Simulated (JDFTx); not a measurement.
# CrB2 (P6/mmm) in JDFTx: reference runs

Reference runs on CrB2: the cell as given.

Program: JDFTx 1.7.0 (patched build). These are calculated values, not measurements. Logs are shortened: lines on timing, memory, paths and dates and some standing lists are left out, and cuts for length are marked. The log counts tension as positive stress, the text compression.

### Step 1. The crystal as given

It takes space group P6/mmm (No. 191, hexagonal). The conventional cell has a = 2.970 Å, b = 2.970 Å, c = 3.070 Å, α = 90.00°, β = 90.00°, γ = 120.00°. Around Cr (site symmetry 6/mmm) lie 12 B at 2.30 Å. B (site symmetry -6m2) is surrounded by 3 B at 1.71 Å.

### Step 2. Single point, PBEsol, collinear spin, ferromagnetic start

Contents of CrB2.in:

```
lattice \
    5.6124865901    -2.8062432951     0.0000000000 \
    0.0000000000     4.8605559654     0.0000000000 \
    0.0000000000     0.0000000000     5.8014592026
coords-type Lattice
ion Cr     0.0000000000     0.0000000000     0.0000000000 1
ion B      0.6666666667     0.3333333333     0.5000000000 1
ion B      0.3333333333     0.6666666667     0.5000000000 1

ion-species pseudo/Cr.upf
ion-species pseudo/B.upf
elec-cutoff 47 376
elec-ex-corr gga-PBEsol
kpoint-folding 10 10 9
elec-smearing Fermi 0.0018374661
elec-n-bands 18
spintype z-spin
initial-magnetic-moments Cr 3
elec-initial-magnetization 3 no
electronic-SCF nIterations 100 energyDiffThreshold 1e-09
electronic-minimize nIterations 30 energyDiffThreshold 1e-7
converge-empty-states yes
forces-output-coords Cartesian

dump-name run.$VAR
dump End Ecomponents EigStats BandEigs Kpoints Forces Stress ElecDensity Dtot
```

Potentials or basis: PseudoDojo-SR-PBEsol-0.4.1-standard with smoothed tails.

The run is started by

```sh
jdftx -c 1 -i CrB2.in -o CrB2.out
```

Log:

```text
*************** JDFTx 1.7.0 (patched build) ***************

Input parsed successfully to the following command list (including defaults):
[... the input with its defaults ...]

---------- Setting up symmetries ----------

Found 24 point-group symmetries of the bravais lattice
Found 24 space-group symmetries with basis
Applied RMS atom displacement 2.64575e-10 bohrs to make symmetries exact.

---------- Initializing the Grid ----------
R =
[      5.61249     -2.80624            0  ]
[            0      4.86056            0  ]
[            0            0      5.80146  ]
unit cell volume = 158.263
G =
[     1.1195   0.646344         -0  ]
[          0    1.29269          0  ]
[          0         -0    1.08304  ]
Minimum fftbox size, Smin = [  52  52  52  ]
Chosen fftbox size, S = [  54  54  54  ]

---------- Initializing tighter grid for wavefunction operations ----------
R =
[      5.61249     -2.80624            0  ]
[            0      4.86056            0  ]
[            0            0      5.80146  ]
unit cell volume = 158.263
G =
[     1.1195   0.646344         -0  ]
[          0    1.29269          0  ]
[          0         -0    1.08304  ]
Minimum fftbox size, Smin = [  36  36  36  ]
Chosen fftbox size, S = [  36  36  36  ]

---------- Exchange Correlation functional ----------
Initalized PBEsol GGA exchange.
Initalized PBEsol GGA correlation.

---------- Setting up pseudopotentials ----------
Width of ionic core gaussian charges (only for fluid interactions / plotting) set to 0

Reading pseudopotential file 'pseudo/Cr.upf':
  'Cr' pseudopotential, 'PBESOL' functional
  Generated using ONCVPSP code by D. R. Hamann
  14 valence electrons, 4 orbitals, 6 projectors, 1001 radial grid points, with lMax = 2
    3S    l: 0   occupation:  2.0   eigenvalue: -2.711048
    3P    l: 1   occupation:  6.0   eigenvalue: -1.666113
    3D    l: 2   occupation:  5.0   eigenvalue: -0.107633
    4S    l: 0   occupation:  1.0   eigenvalue: -0.147586
  Core radius for overlap checks: 1.64 bohrs.

Reading pseudopotential file 'pseudo/B.upf':
  'B' pseudopotential, 'PBESOL' functional
  Generated using ONCVPSP code by D. R. Hamann
  3 valence electrons, 2 orbitals, 4 projectors, 1001 radial grid points, with lMax = 1
    2S    l: 0   occupation:  2.0   eigenvalue: -0.344017
    2P    l: 1   occupation:  1.0   eigenvalue: -0.130657
  Core radius for overlap checks: 1.18 bohrs.

Initialized 2 species with 3 total atoms.

Folded 1 k-points by 10x10x9 to 900 k-points.

---------- Setting up k-points, bands, fillings ----------
Reduced to 70 k-points under symmetry.
Computing the number of bands and number of electrons
Calculating initial fillings.
nElectrons:  20.000000   nBands: 18   nStates: 140

----- Setting up reduced wavefunction bases (one per k-point) -----
average nbasis = 2435.406 , ideal nbasis = 2435.675

---------- Setting up ewald sum ----------
Optimum gaussian width for ewald sums = 1.796867 bohr.
Real space sum over 1089 unit cells with max indices [  5  5  4  ]
Reciprocal space sum over 2197 terms with max indices [  6  6  6  ]

---------- Allocating electronic variables ----------
Initializing wave functions:  linear combination of atomic orbitals
Cr (M=3) pseudo-atom majority spin occupations:   s ( 1 1 )  p ( 3 )  d ( 3.5 )
Cr (M=3) pseudo-atom minority spin occupations:   s ( 1 1 )  p ( 3 )  d ( 0.5 )
B pseudo-atom occupations:   s ( 2 )  p ( 1 )
	FillingsUpdate:  mu: +0.415774666  nElectrons: 20.000000  magneticMoment: [ Abs: 1.31786  Tot: +1.23344 ]
LCAOMinimize: Iter:   0  F: -91.2236298683856432  |grad|_K:  1.197e-02  alpha:  1.000e+00
	FillingsUpdate:  mu: +0.642756522  nElectrons: 20.000000  magneticMoment: [ Abs: 2.11865  Tot: +1.90271 ]
LCAOMinimize: Iter:   1  F: -92.0436428029398428  |grad|_K:  8.200e-04  alpha:  2.626e-01  linmin:  2.229e-01  cgtest: -9.976e-01
LCAOMinimize: 	Bad step direction: g.d > 0.
[... 21 lines of inner loops ...]
LCAOMinimize: Iter:  10  F: -92.0486924283015640  |grad|_K:  3.083e-06  alpha:  6.703e-01  linmin:  3.328e-04  cgtest: -3.795e-03
	FillingsUpdate:  mu: +0.615888817  nElectrons: 20.000000  magneticMoment: [ Abs: 1.48968  Tot: +1.39170 ]
LCAOMinimize: Iter:  11  F: -92.0486925381100747  |grad|_K:  2.007e-06  alpha:  4.580e-01  linmin:  1.097e-05  cgtest:  4.720e-03
LCAOMinimize: Converged (|Delta F|<1.000000e-06 for 2 iters).

-------- Electronic minimization -----------
Will mix electronic density at each iteration.
	FillingsUpdate:  mu: +0.615888817  nElectrons: 20.000000  magneticMoment: [ Abs: 1.48968  Tot: +1.39170 ]
	FillingsUpdate:  mu: +0.612257416  nElectrons: 20.000000  magneticMoment: [ Abs: 1.48968  Tot: +1.39170 ]
SCF: Cycle:  0   F: -92.101639072605707   dF: -5.295e-02   |Residual|: 4.068e-02   |deigs|: 5.095e-02
	FillingsUpdate:  mu: +0.604691676  nElectrons: 20.000000  magneticMoment: [ Abs: 1.44603  Tot: +1.34009 ]
SCF: Cycle:  1   F: -92.102665399637544   dF: -1.026e-03   |Residual|: 2.761e-02   |deigs|: 1.253e-02
	FillingsUpdate:  mu: +0.608652531  nElectrons: 20.000000  magneticMoment: [ Abs: 1.44646  Tot: +1.33104 ]
SCF: Cycle:  2   F: -92.103182072714404   dF: -5.167e-04   |Residual|: 1.549e-02   |deigs|: 5.864e-03
	FillingsUpdate:  mu: +0.606194459  nElectrons: 20.000000  magneticMoment: [ Abs: 1.43199  Tot: +1.31719 ]
SCF: Cycle:  3   F: -92.103364522451344   dF: -1.824e-04   |Residual|: 2.030e-03   |deigs|: 2.521e-03
	FillingsUpdate:  mu: +0.606277648  nElectrons: 20.000000  magneticMoment: [ Abs: 1.43542  Tot: +1.32283 ]
SCF: Cycle:  4   F: -92.103367143719439   dF: -2.621e-06   |Residual|: 9.990e-04   |deigs|: 3.323e-04
	FillingsUpdate:  mu: +0.606265558  nElectrons: 20.000000  magneticMoment: [ Abs: 1.43830  Tot: +1.32580 ]
SCF: Cycle:  5   F: -92.103367408940784   dF: -2.652e-07   |Residual|: 5.981e-04   |deigs|: 1.805e-04
	FillingsUpdate:  mu: +0.606266253  nElectrons: 20.000000  magneticMoment: [ Abs: 1.44200  Tot: +1.32871 ]
SCF: Cycle:  6   F: -92.103367593132774   dF: -1.842e-07   |Residual|: 2.163e-04   |deigs|: 2.761e-04
	FillingsUpdate:  mu: +0.606275564  nElectrons: 20.000000  magneticMoment: [ Abs: 1.44362  Tot: +1.32965 ]
SCF: Cycle:  7   F: -92.103367632245707   dF: -3.911e-08   |Residual|: 8.376e-05   |deigs|: 1.687e-04
	FillingsUpdate:  mu: +0.606279516  nElectrons: 20.000000  magneticMoment: [ Abs: 1.44432  Tot: +1.33019 ]
SCF: Cycle:  8   F: -92.103367643164432   dF: -1.092e-08   |Residual|: 2.398e-05   |deigs|: 2.183e-04
	FillingsUpdate:  mu: +0.606278308  nElectrons: 20.000000  magneticMoment: [ Abs: 1.44452  Tot: +1.33034 ]
SCF: Cycle:  9   F: -92.103367645801043   dF: -2.637e-09   |Residual|: 8.375e-06   |deigs|: 1.894e-04
	FillingsUpdate:  mu: +0.606277342  nElectrons: 20.000000  magneticMoment: [ Abs: 1.44459  Tot: +1.33040 ]
SCF: Cycle: 10   F: -92.103367646761185   dF: -9.601e-10   |Residual|: 3.124e-06   |deigs|: 1.838e-04
	FillingsUpdate:  mu: +0.606276861  nElectrons: 20.000000  magneticMoment: [ Abs: 1.44463  Tot: +1.33042 ]
SCF: Cycle: 11   F: -92.103367646976537   dF: -2.154e-10   |Residual|: 9.864e-07   |deigs|: 1.084e-04
SCF: Converged (|Delta E|<1.000000e-09 for 2 iters).

Setting wave functions to eigenvectors of Hamiltonian
Converging empty states (this may take a while):
EmptyStates: None of the convergence criteria satisfied.
|deigs|: 1.003e-03

# Stress tensor in Cartesian coordinates [Eh/a0^3]:
[  0.000265026            0            0  ]
[            0  0.000265026            0  ]
[            0            0  0.000446127  ]

# Ionic positions in lattice coordinates:
ion Cr   0.000000000000000   0.000000000000000   0.000000000000000 1
ion B   0.666666666666667   0.333333333333333   0.500000000000000 1
ion B   0.333333333333333   0.666666666666667   0.500000000000000 1

# Forces in Cartesian coordinates:
force Cr   0.000000000000000   0.000000000000000   0.000000000000000 1
force B   0.000000000000000   0.000000000000000   0.000000000000000 1
force B  -0.000000000000000   0.000000000000000   0.000000000000000 1

# Energy components:
   Eewald =      -68.1829919918765768
       EH =       22.3654682925224009
     Eloc =      -69.6920949476913023
      Enl =       -6.5270099111815734
      Exc =      -15.6047202717447746
 Exc_core =        2.7125532419523295
       KE =       42.8260172687809089
-------------------------------------
     Etot =      -92.1027783192386096
       TS =        0.0005893277379286
-------------------------------------
        F =      -92.1033676469765368

IonicMinimize: Iter:   0  F: -92.103367646976537  |grad|_K:  4.922e-36
IonicMinimize: Converged (|grad|_K<1.000000e-04).

#--- Lowdin population analysis ---
# oxidation-state Cr +0.679
# magnetic-moments Cr +1.405
# oxidation-state B -0.323 -0.323
# magnetic-moments B -0.037 -0.037

Dumping 'run.eigStats' ...
	eMin: -2.056414 at state 0 ( [ +0.000000 +0.000000 +0.000000 ] spin 1 )
	HOMO: +0.605849 at state 84 ( [ +0.000000 +0.200000 +0.444444 ] spin -1 )
	mu  : +0.606277
	LUMO: +0.606320 at state 47 ( [ +0.100000 +0.400000 +0.222222 ] spin 1 )
	eMax: +1.209543 at state 129 ( [ +0.200000 +0.300000 +0.444444 ] spin -1 )
	HOMO-LUMO gap: +0.000471
	Optical gap  : +0.007482 at state 9 ( [ +0.000000 +0.100000 +0.444444 ] spin 1 )
WARNING: the last solve of the electrons (or of bands or displaced states from it) ended unconverged.
Done!
```

Run time: 3.4 min. Hardware: 1 thread of Intel Xeon 6975P-C (Granite Rapids), shared host; peak memory 0.33 GiB.

Results:

* Free energy: -2506.2603 eV
* Pressure: -9.6 GPa
* Band gap on the k mesh: none (metal or under the smearing width)
* Net moment: 1.33 μB per cell
* Absolute moment: 1.44 μB per cell
* Site moments: Cr +1.41; B -0.04 μB
* Loewdin charges: Cr +0.68; B -0.32 e

Stress tensor (GPa, compression positive):
```
 -7.80   0.00   0.00
  0.00  -7.80   0.00
  0.00   0.00 -13.13
```

Levels at points of the mesh, in eV from the Fermi level:
Spin up:
```
           k point  band 9  band 10  band 11  band 12  band 13  band 14
(0.00, 0.00, 0.00)   -2.81    -0.54    -0.54     2.08     2.08     5.22
(0.00, 0.50, 0.00)   -3.85    -0.91    -0.09     0.41     3.38     5.67
```
Spin down:
```
           k point  band 6  band 7  band 8  band 9  band 10  band 11  band 12  band 13
(0.00, 0.00, 0.00)   -3.38   -3.38   -2.78   -2.48     0.53     0.53     2.86     2.86
(0.00, 0.50, 0.00)  -10.29   -4.06   -3.65   -2.80     0.11     1.29     2.04     3.38
```

Caveat: the empty levels aren't tightly converged; a cell with one magnetic atom can't hold antiferromagnetic order, which such compounds often take.
